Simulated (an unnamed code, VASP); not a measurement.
## Two plane-wave programs on MgSb

```
Mg Sb
1.0
     3.99208    0.00000    0.00000
    -1.99604    3.45724    0.00000
     0.00000    0.00000    4.33805
Mg Sb
1 1
Cartesian
  0.0000 0.0000 0.0000
  1.9960 1.1524 2.1690
```

Change from the starting cell: strain +0.080 along x and y, +0.000 along z, atoms carried along.

Alike in both runs: task single point; functional PBE; k mesh 15 × 15 × 12; occupations gaussian, width 0.15 eV; no spin polarisation.

|  | VASP | unnamed code |
| --- | --- | --- |
| version | VASP 6.6.1 | unnamed code |
| potentials or method | VASP PAW PBE potentials, release 64 (Mg, Sb) | scalar-relativistic, plane waves, PAW |
| plane-wave cutoff (eV) | 520 | 420 |
| valence electrons in the cell | 7 | 25 |

|  | VASP | unnamed code | unnamed code less VASP |
| --- | --- | --- | --- |
| gap on the k mesh at the Fermi level (eV) | none | none | - |
| pressure (GPa) | -4.6 | -4.6 | +0.03 |
| largest component of the traceless stress (GPa) | 0.23 | 0.23 | +0.003 |

A gap of «none» marks a metal or a gap that the smearing closes. The two sets of potentials don't hold the same shells in valence.

Spin-orbit coupling is left out, which matters for the levels of Sb.
